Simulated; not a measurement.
# TaC: optics and the fine band structure, part 2 of 2

What do the bands imply for light and for carriers? Levels are solved on a fine mesh after the ground state. Runs: cell and atoms relaxed (PAW); reference run (PAW and LAPW).

DFT PBEsol. The steps go on from the part before.

## 3. Reference run, fine mesh, PAW

The COD entry's cell or inner coordinates are ideal or old and differ from later refinements, so a difference from it is no clean test against experiment.

Input file input.yaml:

```yaml
crystal:
  lattice:
    - [0.0, 2.22015110107, 2.22015110107]
    - [2.22015110107, 0.0, 2.22015110107]
    - [2.22015110107, 2.22015110107, 0.0]
  atoms:
    - { symbol: Ta, position: [0.0, 0.0, 0.0] }
    - { symbol: C, position: [0.5, 0.5, 0.5] }
kpoints:
  mp_grid: { grid: [12, 12, 12] }
scf:
  occupations: { method: fermi_dirac, width: 0.1 }
hamiltonian:
  xc: pbesol
  pseudopotentials: { kind: paw }
output:
  forces: true
  stress: true
  eigenvalues: true
  eigenstates:
    nscf_kmesh: { grid: [20, 20, 20] }
    de_dk: true
    e_range: [-14, 14]
  optics:
    e_range: [0, 30]
    de: 0.2
    sigma: 0.2
    bands: { spectra_wanted_up_to: 30 }
    nscf_kmesh: { grid: [20, 20, 20] }
    drude_damping: 0.1
checkpoint:
  write: ck
  write_wavefunctions: false
```

On the command line:

```sh
$ dft run input.yaml --threads 1 --pin off --max-ram 3072MiB --backend cpu --events-out ev --progress --plain --runs-dir out
```

What it wrote:

```text
Engine: dft
Pseudopotentials: kind: paw
Pseudopotential: Ta, paw, valence charge 13, recommended cutoff 420 eV (normal), Ta.paw
Pseudopotential: C, paw, valence charge 4, recommended cutoff 420 eV (normal), C.paw
Functional definition: PBEsol
  exchange = pbesol_x
  correlation = pbesol_c
Crystal: 2 atoms, lattice volume = 21.887 Å³
Basis set: ecut = 420 eV, 411 PW (Γ), exchange–correlation on 48×48×48 points (8 copies of the dense FFT grid, shifted against one another)
Bands: 13, of which v1, the nominal top of the filled ones, is band 9 counted from 1 (8 counted from 0)
Symmetry: 48 space group operations
Space group: Fm-3m (ITA 225), of the structure as read, at distance tolerance 2.8e-5 Å
k-points: 72 of 1728
Non-local potential: Ta, projectors of the file, l = 0: 3, l = 1: 2, l = 2: 2, l = 3: 1
Non-local potential: C, projectors of the file, l = 0: 2, l = 1: 2, l = 2: 1
PAW form: soft (Blöchl's): semilocal exchange-correlation on the pseudo side does not see the compensation charge
PAW frozen core: Ta, regenerated for the run's functional, and the local potential with it (the file was generated under x = pbe(κ = 0.804, μ = 0.2195149727645171), c = pbe(β = 0.06672455060314922))
PAW frozen core: C, regenerated for the run's functional, and the local potential with it (the file was generated under x = pbe(κ = 0.804, μ = 0.2195149727645171), c = pbe(β = 0.06672455060314922))
PAW one-centre angular grid: Ta, 590 points (default); XC on 64 Gauss nodes
PAW one-centre angular grid: C, 110 points (default); XC on 64 Gauss nodes
Initial density: superposition of atomic densities (neutral atoms: chi_scale 0, normalization atom), corrected by the library's trained network
Initial wavefunctions: pseudopotential atomic-orbital guess
Functional: x = pbesol(κ = 0.804, μ = 0.12345679012345678), c = pbesol(β = 0.046)
SCF iter   1: F=—  HF=-10054.558634 eV  |F-HF|=—  |Δ(HF+E_count)|=         —  Δρ=8.89e-3  dr2=2.07e-2  ethr=1.77e-3  ⟨swp⟩=5.6  Hψ=11143  notcnv=0  defer=54
automatic band count: the SCF goes on with 17 bands, as 13 were too few: the levels above may hold too much charge
preconditioner: auto → none  [metal: Δε(μ)=0.040 eV  Ē_g=14.730 eV  σ=0.100 eV  W_gap=0.10  n_scr=8 (ndim 8)  ℏωp=23.8 eV  f_vac=0.000  D(μ)=0.76/eV (n_scr^D=8)  sad-step TF]
SCF iter   2: F=—  HF=-10054.556012 eV  |F-HF|=—  |Δ(HF+E_count)|=   2.62e-3  Δρ=6.22e-3  dr2=1.07e-2  ethr=1.22e-4  ⟨swp⟩=1.0  Hψ=1800  notcnv=0  defer=56
SCF iter   3: F=—  HF=-10054.553485 eV  |F-HF|=—  |Δ(HF+E_count)|=   2.53e-3  Δρ=7.68e-4  dr2=9.39e-5  ethr=6.27e-5  ⟨swp⟩=1.6  Hψ=1199  notcnv=0  defer=56
SCF iter   4: F=—  HF=-10054.553433 eV  |F-HF|=—  |Δ(HF+E_count)|=   5.14e-5  Δρ=1.25e-4  dr2=2.93e-6  ethr=5.52e-7  ⟨swp⟩=2.1  Hψ=1344  notcnv=0  defer=56
SCF iter   5: F=—  HF=-10054.553436 eV  |F-HF|=—  |Δ(HF+E_count)|=   2.22e-6  Δρ=2.30e-5  dr2=1.30e-7  ethr=1.72e-8  ⟨swp⟩=2.3  Hψ=1466  notcnv=0  defer=56
SCF iter   6: F=—  HF=-10054.553434 eV  |F-HF|=—  |Δ(HF+E_count)|=   1.89e-6  Δρ=2.39e-6  dr2=7.65e-10  ethr=7.65e-10  ⟨swp⟩=1.7  Hψ=1243  notcnv=0  defer=56
SCF iter   7: F=-10054.553434 eV  HF=-10054.553434 eV  |F-HF|=1.82e-12  |Δ(HF+E_count)|=  1.64e-10  Δρ=1.39e-7  dr2=2.26e-12  ethr=1.00e-12  ⟨swp⟩=8.3  Hψ=6166  notcnv=0
SCF 1 converged in 7 iterations: F = -10054.553434 eV  dr2 = 2.26e-12
NSCF: frozen V_eff on 256 k-points
Optics k sum: 0 of 256 k-points
[...]
NSCF: frozen V_eff on 256 k-points
output.optics: what the bands over the 31 summed would add to eps1, eps2 and the energy-loss function is held between a lower and an upper bound (5 Lanczos steps). eps1, eps2 and their loss function (loss_summed_bands) are given on every row as the summed bands alone make them. Along an axis, on a row where the two bounds hold the loss function to about 1 % of the greater of itself and 0.5 % of |1/eps|, its cell (loss_completed) is given, with the completed eps1 and eps2 that it is formed of (a cell that is left empty reads nan in the table and null in the record). The two bounds hold it so along every axis on all 150 rows up to 30.000 eV. The run works to bound the rows up to 30.000 eV and no higher ones: a peak of the loss function over that energy may be left empty with no warning. To have the run work for it, set output.optics.bands.spectra_wanted_up_to to a higher energy. perfect_screening_sum, loss_f_sum_n_eff and, beside carriers, perfect_screening_limit are those of loss_summed_bands: over the bounded function the two sums would run over rows that are not all bounded, and lack what the bands left out lay past the top of the energy grid. Bounded is said of the bands left out alone, which are those that the basis at basis.ecutwfc holds: it says nothing of that cutoff, of the k-point mesh, of what the sum inside its cells errs by (eps2_relative_error), of the factors of all_electron_strengths, nor of how far the SCF is converged. The bands left out are taken at the k-points, and what their mean over the points' cells stands off that by is in neither bound: the run's estimate of it, which the test of a row counts in, is 0.02 % of |eps| at the most among the values given; where the mean stood off by over 0.5 % the points' spread read 0.1 to 3 times that
SCF converged after 7 iterations
Free energy (F): -10054.553434 eV
Harris-Foulkes:  -10054.553434 eV  (|F-HF|=1.82e-12)
Internal energy: -10054.530277 eV  (E = F + TS)
E sigma→0 (E₀):  -10054.541856 eV
Entropy (-TS):   -0.023156 eV (-11.578 meV/atom)
Fermi energy:    20.065191 eV
--- Per-component energies (eV) ---
  E_band       = -62.754041
  E_kinetic    = 457.393207
  E_local      = -548.666295  (includes V_loc(G=0)·N_el)
  E_nonlocal   = 43.861417
  E_hartree    = 186.276241
  E_xc         = -266.501681
  E_vxc        = -265.507740  (∫ρ·V_xc dr)
  E_paw        = -8368.031950  (= ΣΔE_a)
  E_vpaw       = -122.387268  (= ΣTr[D̂ρ^β])
  E_aug_tail   = 0.000132  (compensation charges beyond the density's cutoff)
  E_ewald      = -1559.096095
  E_core_change = 0.234747  (= ΣΔE_core)
  E_smearing   = -0.023156  (= −TS)
  E_closure    = -0.000000  (closes the sum)
  Σ components = -10054.553434   (vs F -10054.553434, Δ=0.00e0)
--- Forces (eV/Å), atoms counted from 1 ---
  atom   1  Ta    -0.00000000    -0.00000000    -0.00000000
  atom   2  C      0.00000000    -0.00000000    -0.00000000
  max |Σ_I F_I| component: 9.53e-30 eV/Å
--- Stress (GPa, compression-positive) ---
       -0.013937      -0.000000       0.000000
        0.000000      -0.013937       0.000000
        0.000000      -0.000000      -0.013937
  P = ⅓ Tr σ = -0.0139 GPa (-0.139 kbar)
--- Band table (eV; the first three rows and the last of 72) ---
  k-point 0: bands = ["-48.5739", "-14.8457", "-14.8457", "-14.8457", "5.2455", "18.7067", "18.7067", "18.7067", "19.6226", "19.6226", "19.6226", "20.7387", "20.7387", "26.7632", "29.8819", "44.1993", "44.1993"]
  k-point 1: bands = ["-48.5706", "-14.8991", "-14.8510", "-14.8510", "5.4438", "17.7929", "18.2099", "18.2099", "19.2227", "19.2227", "20.1272", "22.0283", "22.0283", "27.1370", "30.3784", "41.9788", "42.9983"]
  k-point 2: bands = ["-48.5616", "-15.0426", "-14.8655", "-14.8655", "6.0115", "16.3354", "16.9941", "16.9941", "19.6794", "19.6794", "20.6240", "23.9323", "23.9323", "28.0095", "31.6579", "39.1893", "40.5574"]
  k-point 71: bands = ["-48.5082", "-15.3130", "-15.3130", "-15.1185", "8.2808", "14.7495", "15.0546", "15.0546", "21.7164", "21.7164", "24.2638", "25.1184", "26.6118", "32.7576", "33.5616", "33.5616", "36.4471"]
--- Fermi surface from the table of eigenstates, both spin states counted (twice the sheets' area in a run without spin) ---
  How far the three rows differ hints at the mesh's error and does not bound it.
  reading                E - E_F (eV)   area (Å⁻²)  resistivity times mean free path along x, y, z (Ω·m²), under one mean free path over the surface
  by tetrahedra                0.0287       43.876  6.9677e-16  6.9677e-16  6.9677e-16
  by the states' slopes        0.0072       43.620  7.0086e-16  7.0086e-16  7.0086e-16
  on every second point        0.0652       42.688  7.1617e-16  7.1617e-16  7.1617e-16
```

Run time: 32 s. Hardware: 1 thread of Intel Xeon Platinum 8488C (Sapphire Rapids), shared host; peak memory 0.96 GiB.

Dielectric function (mesh 20×20×20, lines of 0.2 eV; smoothed further over energy, so single values depart from the program's file; independent particles, no excitons); n, R and the loss function are for light polarised along x:

| E (eV) | Re εxx | Im εxx | n | R | loss |
| --- | --- | --- | --- | --- | --- |
| 1.0 | -53.70 | 17.58 | 1.18 | 0.921 | 0.006 |
| 2.2 | -5.22 | 8.30 | 1.52 | 0.562 | 0.086 |
| 3.4 | 6.09 | 6.92 | 2.77 | 0.297 | 0.081 |
| 4.6 | 6.82 | 17.91 | 3.60 | 0.473 | 0.049 |
| 5.8 | -0.85 | 11.33 | 2.29 | 0.459 | 0.088 |
| 7.0 | -0.17 | 10.32 | 2.25 | 0.431 | 0.097 |
| 8.2 | -0.46 | 6.61 | 1.76 | 0.369 | 0.151 |
| 9.4 | -3.38 | 4.40 | 1.04 | 0.518 | 0.143 |
| 10.6 | -2.12 | 4.79 | 1.25 | 0.428 | 0.174 |
| 11.8 | -1.45 | 6.12 | 1.56 | 0.402 | 0.155 |
| 13.0 | -2.92 | 3.39 | 0.88 | 0.513 | 0.169 |
| 14.2 | -2.09 | 2.11 | 0.66 | 0.500 | 0.239 |
| 15.4 | -2.06 | 1.46 | 0.48 | 0.570 | 0.229 |
| 16.6 | -0.96 | 0.86 | 0.41 | 0.477 | 0.516 |
| 17.8 | -0.28 | 1.19 | 0.69 | 0.237 | 0.793 |
| 19.0 | -0.78 | 1.10 | 0.53 | 0.374 | 0.607 |
| 20.2 | -0.38 | 0.86 | 0.53 | 0.295 | 0.973 |
| 21.4 | -0.34 | 0.84 | 0.53 | 0.283 | 1.021 |
| 22.6 | -0.15 | 0.43 | 0.39 | 0.301 | 2.065 |
| 23.8 | 0.29 | 0.62 | 0.70 | 0.094 | 1.330 |
| 25.0 | -0.05 | 0.64 | 0.55 | 0.203 | 1.546 |
| 26.2 | 0.17 | 0.32 | 0.52 | 0.136 | 2.397 |
| 27.4 | 0.33 | 0.25 | 0.61 | 0.075 | 1.471 |
| 28.6 | 0.52 | 0.23 | 0.74 | 0.031 | 0.718 |
| 29.8 | 0.60 | 0.31 | 0.80 | 0.024 | 0.680 |

Sheets of the Fermi surface:

| spin | band | filled share of the zone | states (1/eV/cell) | mean speed (10⁶ m/s) | area (1/Å²) |
| --- | --- | --- | --- | --- | --- |
| both | 9 | 0.483 | 0.531 | 0.99 | 19.70 |
| both | 10 | 0.015 | 0.066 | 0.81 | 2.00 |
| both | 11 | 0.002 | 0.017 | 0.60 | 0.37 |

## 4. Reference run, fine mesh, LAPW

Edit input.yaml of step 3 so:

```diff
@@ -14,3 +14,3 @@
   xc: pbesol
-  pseudopotentials: { kind: paw }
+  pseudopotentials: { kind: all_electron, lapw: { basis_error: 0.001 } }
 output:
```

On the command line:

```sh
$ dft run input.yaml --threads 1 --pin off --max-ram 3072MiB --backend cpu --events-out ev --progress --plain --runs-dir out
```

What it wrote:

```text
LAPW: plane waves up to 9.319 Å⁻¹, error target 1.0e-3 eV per atom; small_component_spin mean_spin; C in spheres of 0.911 Å, 6 of its electrons in bands, Dirac shells []; Ta in spheres of 1.309 Å, 43 of its electrons in bands, Dirac shells [] (how accurate: hamiltonian.pseudopotentials.lapw.basis_error, Limitations)
[... 1 set-up line as earlier in the session ...]
Pseudopotentials: kind: all_electron
Pseudopotential: Ta, LAPW, valence charge 43, lapw/all_electron/scalar/gaussian/Ta, Koelling and Harmon's equation, gaussian nucleus
Pseudopotential: C, LAPW, valence charge 6, lapw/all_electron/scalar/gaussian/C, Koelling and Harmon's equation, gaussian nucleus
[... 3 set-up lines as earlier in the session ...]
Crystal: 2 atoms, lattice volume = 21.887 Å³
Basis set: ecut = 330.8741742504732 eV, 307 PW (Γ), exchange–correlation at level 2
Bands: 30, of which v1, the nominal top of the filled ones, is band 25 counted from 1 (24 counted from 0)
[... 2 set-up lines as earlier in the session ...]
k-points: 72 of 1728
Non-local potential: Ta, projectors of the file, none
Non-local potential: C, projectors of the file, none
Initial density: superposition of atomic densities (chi_scale 0.1, normalization cell, long waves kept (reshape's long-wave potential 0.00 eV rms))
Initial wavefunctions: plane waves of lowest kinetic energy (no species holds an atomic orbital)
[... 1 set-up line as earlier in the session ...]
iter 1 solved again at ethr=1.07e-2 eV; its pass at ethr=1.00e-1 eV (dr2=5.25e0 eV) is discarded
SCF iter   1: F=—  HF=-425479.337829 eV  |F-HF|=—  |Δ(HF+E_count)|=         —  Δρ=1.36e-1  dr2=5.25e0  ethr=1.07e-2  ⟨swp⟩=2.0  Hψ=13062  notcnv=0
preconditioner: auto → Kerker (q_TF=auto, 3.121 Å⁻¹)  [metal: Δε(μ)=0.125 eV  Ē_g=23.354 eV  σ=0.100 eV  W_gap=0.30  n_scr=14 (ndim 8)  ℏωp=42.7 eV  f_vac=0.000  D(μ)=0.42/eV (n_scr^D=0)]
iter 2 solved again at ethr=6.08e-4 eV; its pass at ethr=1.07e-2 eV (dr2=2.98e-1 eV) is discarded
SCF iter   2: F=—  HF=-425477.426194 eV  |F-HF|=—  |Δ(HF+E_count)|=    1.91e0  Δρ=3.33e-2  dr2=2.98e-1  ethr=6.08e-4  ⟨swp⟩=2.0  Hψ=10864  notcnv=0
SCF iter   3: F=—  HF=-425477.393577 eV  |F-HF|=—  |Δ(HF+E_count)|=         —  Δρ=2.84e-2  dr2=2.39e-1  ethr=6.08e-4  ⟨swp⟩=2.0  Hψ=6187  notcnv=0
the basis was enlarged: its passes take 220.2 KiB over the memory plan, 1 of 1 planned eigensolver slots
SCF iter   4: F=—  HF=-425477.378121 eV  |F-HF|=—  |Δ(HF+E_count)|=   1.55e-2  Δρ=1.15e-2  dr2=3.72e-2  ethr=4.88e-4  ⟨swp⟩=2.0  Hψ=5809  notcnv=0
SCF iter   5: F=—  HF=-425477.354871 eV  |F-HF|=—  |Δ(HF+E_count)|=   2.32e-2  Δρ=2.94e-3  dr2=1.24e-3  ethr=7.58e-5  ⟨swp⟩=2.5  Hψ=6427  notcnv=0
SCF iter   6: F=—  HF=-425477.355027 eV  |F-HF|=—  |Δ(HF+E_count)|=   1.56e-4  Δρ=1.06e-3  dr2=2.95e-4  ethr=2.54e-6  ⟨swp⟩=2.0  Hψ=6322  notcnv=0
SCF iter   7: F=—  HF=-425477.355000 eV  |F-HF|=—  |Δ(HF+E_count)|=   2.64e-5  Δρ=2.93e-4  dr2=2.00e-5  ethr=6.01e-7  ⟨swp⟩=2.0  Hψ=6322  notcnv=0
SCF iter   8: F=—  HF=-425477.354999 eV  |F-HF|=—  |Δ(HF+E_count)|=   7.65e-7  Δρ=7.73e-5  dr2=1.10e-6  ethr=4.09e-8  ⟨swp⟩=2.0  Hψ=6322  notcnv=0
SCF iter   9: F=—  HF=-425477.354999 eV  |F-HF|=—  |Δ(HF+E_count)|=   1.99e-7  Δρ=3.34e-5  dr2=2.84e-7  ethr=2.24e-9  ⟨swp⟩=2.2  Hψ=6347  notcnv=0
SCF iter  10: F=—  HF=-425477.354999 eV  |F-HF|=—  |Δ(HF+E_count)|=   9.47e-8  Δρ=6.33e-6  dr2=7.85e-9  ethr=5.79e-10  ⟨swp⟩=2.7  Hψ=6499  notcnv=0
SCF iter  11: F=—  HF=-425477.354999 eV  |F-HF|=—  |Δ(HF+E_count)|=   1.57e-9  Δρ=1.52e-6  dr2=4.70e-10  ethr=1.60e-11  ⟨swp⟩=2.8  Hψ=6519  notcnv=0
SCF iter  12: F=—  HF=-425477.354999 eV  |F-HF|=—  |Δ(HF+E_count)|=  8.15e-10  Δρ=4.30e-7  dr2=3.72e-11  ethr=7.40e-12 (applied; sched 1.00e-12)  ⟨swp⟩=2.0  Hψ=6322  notcnv=0
SCF iter  13: F=—  HF=-425477.354999 eV  |F-HF|=—  |Δ(HF+E_count)|=  4.07e-10  Δρ=2.64e-7  dr2=1.94e-11  ethr=7.40e-12 (applied; sched 1.00e-12)  ⟨swp⟩=2.0  Hψ=6322  notcnv=0
SCF iter  14: F=-425477.354999 eV  HF=-425477.354999 eV  |F-HF|=5.82e-11  |Δ(HF+E_count)|=  1.75e-10  Δρ=4.14e-8  dr2=1.99e-13  ethr=7.40e-12 (applied; sched 1.00e-12)  ⟨swp⟩=2.0  Hψ=6322  notcnv=0
SCF 1 converged in 14 iterations: F = -425477.354999 eV  dr2 = 1.99e-13
NSCF: frozen V_eff on 256 k-points
the basis was enlarged: its passes take 17.3 MiB over the memory plan, 1 of 1 planned eigensolver slots
NSCF: frozen V_eff on 256 k-points
SCF converged after 14 iterations
Free energy (F): -425477.354999 eV
Harris-Foulkes:  -425477.354999 eV  (|F-HF|=5.82e-11)
Internal energy: -425477.331806 eV  (E = F + TS)
E sigma→0 (E₀):  -425477.343403 eV
Entropy (-TS):   -0.023193 eV (-11.597 meV/atom)
Fermi energy:    25.227561 eV
--- Per-component energies (eV) ---
  E_band       = -4529.295130
  E_kinetic    = 474782.608335
  E_xc         = -8640.608324
  E_electrostatic = -891619.331817  (all electrons and nuclei)
  E_smearing   = -0.023193  (= −TS)
  E_closure    = 0.000000  (closes the sum)
  E_atoms      = -425455.876864  (free atoms, spherical and without spin; not in F)
  Σ components = -425477.354999   (vs F -425477.354999, Δ=0.00e0)
  Basis errors (estimates in eV, not in F): energy 3.6e-4 per atom: plane waves 3.3e-4 (1.8e-4 summed), levels above the bands 1.6e-45, relativity 3.9e-8, radial functions 2.9e-5, core shells 2.2e-7; eigenvalues (radial functions only) 3.9e-6; not estimated: angular momenta, meshes, grids; target (lapw.basis_error) 1.0e-3; muffin-tin radii C 0.911 Å, Ta 1.309 Å
--- Forces (eV/Å), atoms counted from 1 ---
  atom   1  Ta    -0.00000000     0.00000000    -0.00000000
  atom   2  C      0.00000000    -0.00000000     0.00000000
  max |Σ_I F_I| component: 9.20e-31 eV/Å
--- Stress (GPa, compression-positive) ---
       -0.189036       0.000000       0.000000
        0.000000      -0.189036       0.000000
        0.000000       0.000000      -0.189036
  P = ⅓ Tr σ = -0.1890 GPa (-1.890 kbar)
--- Band table (eV; the first three rows and the last of 72) ---
  k-point 0: bands = ["-370.3296", "-370.3296", "-370.3296", "-239.2784", "-192.1092", "-192.1092", "-192.1092", "-192.1051", "-192.1051", "-43.4264", "-9.6982", "-9.6982", "-9.6982", "4.7885", "4.7895", "4.7895", "4.7895", "4.8391", "4.8391", "4.8391", "10.4056", "23.8668", "23.8668", "23.8668", "24.7899", "24.7899", "24.7899", "25.8947", "25.8947", "31.9260"]
  k-point 1: bands = ["-370.3296", "-370.3296", "-370.3296", "-239.2784", "-192.1092", "-192.1092", "-192.1092", "-192.1051", "-192.1051", "-43.4231", "-9.7516", "-9.7035", "-9.7035", "4.7883", "4.7905", "4.7916", "4.7916", "4.8366", "4.8366", "4.8392", "10.6049", "22.9584", "23.3746", "23.3746", "24.3839", "24.3839", "25.2916", "27.1860", "27.1860", "32.2994"]
  k-point 2: bands = ["-370.3296", "-370.3296", "-370.3296", "-239.2784", "-192.1092", "-192.1092", "-192.1092", "-192.1051", "-192.1051", "-43.4141", "-9.8950", "-9.7180", "-9.7180", "4.7855", "4.7958", "4.7975", "4.7975", "4.8301", "4.8301", "4.8395", "11.1754", "21.5048", "22.1605", "22.1605", "24.8395", "24.8395", "25.7867", "29.0889", "29.0889", "33.1708"]
  k-point 71: bands = ["-370.3296", "-370.3296", "-370.3296", "-239.2784", "-192.1092", "-192.1092", "-192.1092", "-192.1051", "-192.1051", "-43.3608", "-10.1653", "-10.1653", "-9.9710", "4.8054", "4.8054", "4.8078", "4.8124", "4.8171", "4.8171", "4.8239", "13.4551", "19.9177", "20.2230", "20.2230", "26.8772", "26.8772", "29.4222", "30.2722", "31.7704", "37.9109"]
--- Fermi surface from the table of eigenstates, both spin states counted (twice the sheets' area in a run without spin) ---
  How far the three rows differ hints at the mesh's error and does not bound it.
  reading                E - E_F (eV)   area (Å⁻²)  resistivity times mean free path along x, y, z (Ω·m²), under one mean free path over the surface
  by tetrahedra                0.0284       43.874  6.9680e-16  6.9680e-16  6.9680e-16
  by the states' slopes        0.0069       43.619  7.0087e-16  7.0087e-16  7.0087e-16
  on every second point        0.0649       42.683  7.1624e-16  7.1624e-16  7.1624e-16
```

Run time: 2.5 min. Hardware: 1 thread of Intel Xeon Platinum 8488C (Sapphire Rapids), shared host; peak memory 0.59 GiB.

Dielectric function (mesh 20×20×20, lines of 0.2 eV; the Drude term is formed anew from the plasma energy of the Fermi-surface sheets, so it departs from the program's file; smoothed further over energy, so single values depart from the program's file; independent particles, no excitons); n, R and the loss function are for light polarised along x:

| E (eV) | Re εxx | Im εxx | n | R | loss |
| --- | --- | --- | --- | --- | --- |
| 1.0 | -55.22 | 19.95 | 1.32 | 0.915 | 0.006 |
| 2.2 | -4.57 | 8.53 | 1.60 | 0.539 | 0.091 |
| 3.4 | 5.99 | 7.37 | 2.78 | 0.307 | 0.082 |
| 4.6 | 6.15 | 16.34 | 3.44 | 0.457 | 0.054 |
| 5.8 | -0.65 | 11.47 | 2.33 | 0.457 | 0.087 |
| 7.0 | -0.78 | 9.78 | 2.13 | 0.436 | 0.102 |
| 8.2 | -0.57 | 6.87 | 1.78 | 0.379 | 0.145 |
| 9.4 | -3.11 | 5.57 | 1.28 | 0.485 | 0.137 |
| 10.6 | -1.92 | 4.72 | 1.26 | 0.415 | 0.182 |
| 11.8 | -1.25 | 5.39 | 1.46 | 0.381 | 0.176 |
| 13.0 | -2.85 | 3.50 | 0.91 | 0.503 | 0.172 |
| 14.2 | -2.09 | 2.16 | 0.68 | 0.495 | 0.239 |
| 15.4 | -1.86 | 1.50 | 0.52 | 0.534 | 0.263 |
| 16.6 | -0.86 | 0.87 | 0.43 | 0.446 | 0.580 |
| 17.8 | -0.25 | 1.19 | 0.69 | 0.230 | 0.804 |
| 19.0 | -0.50 | 1.11 | 0.60 | 0.299 | 0.748 |
| 20.2 | -0.19 | 0.91 | 0.61 | 0.226 | 1.055 |
| 21.4 | -0.13 | 0.95 | 0.65 | 0.206 | 1.029 |
| 22.6 | 0.07 | 0.68 | 0.61 | 0.156 | 1.454 |
| 23.8 | 0.27 | 0.98 | 0.80 | 0.114 | 0.946 |
| 25.0 | -0.22 | 0.78 | 0.54 | 0.251 | 1.190 |
| 26.2 | 0.10 | 0.40 | 0.50 | 0.167 | 2.356 |
| 27.4 | 0.30 | 0.37 | 0.63 | 0.084 | 1.618 |
| 28.6 | 0.43 | 0.33 | 0.69 | 0.051 | 1.136 |
| 29.8 | 0.54 | 0.33 | 0.77 | 0.032 | 0.820 |

Sheets of the Fermi surface:

| spin | band | filled share of the zone | states (1/eV/cell) | mean speed (10⁶ m/s) | area (1/Å²) |
| --- | --- | --- | --- | --- | --- |
| both | 25 | 0.483 | 0.532 | 0.99 | 19.69 |
| both | 26 | 0.015 | 0.067 | 0.81 | 2.00 |
| both | 27 | 0.002 | 0.016 | 0.60 | 0.37 |

## 5. All runs together

| run | mesh | states at the Fermi level (1/eV/atom) | plasma energy x, y, z (eV) | mean speed (10⁶ m/s) |
| --- | --- | --- | --- | --- |
| reference run, PAW | 20×20×20 | 0.31 | 8.35, 8.35, 8.35 | 0.96 |
| reference run, LAPW | 20×20×20 | 0.31 | 8.34, 8.34, 8.34 | 0.96 |

## 6. What came out

What follows sums up all 2 parts.

```
                         quantity                      value
  states at the Fermi level (PAW)       0.31 per eV and atom
      bare Sommerfeld coefficient  0.72 mJ/(K² mol of atoms)
          plasma energy (x, y, z)           8.3, 8.3, 8.3 eV
strongest local maximum of Im εxx                     4.8 eV
peak of the loss function along x                    25.9 eV
```

In words: It is a metal with 3 bands crossing the Fermi level, 0.31 states per eV and atom there and a mean speed of 0.96 × 10⁶ m/s. These are bare band values on this mesh, without coupling to phonons. The spectra hold no excitons and no local fields. Cautions: frozen-core PAW files fitted under PBE, their cores solved anew for the functional of the run; no spin-orbit coupling on heavy atoms; these sums move with the mesh, by several per cent and more for small sheets.
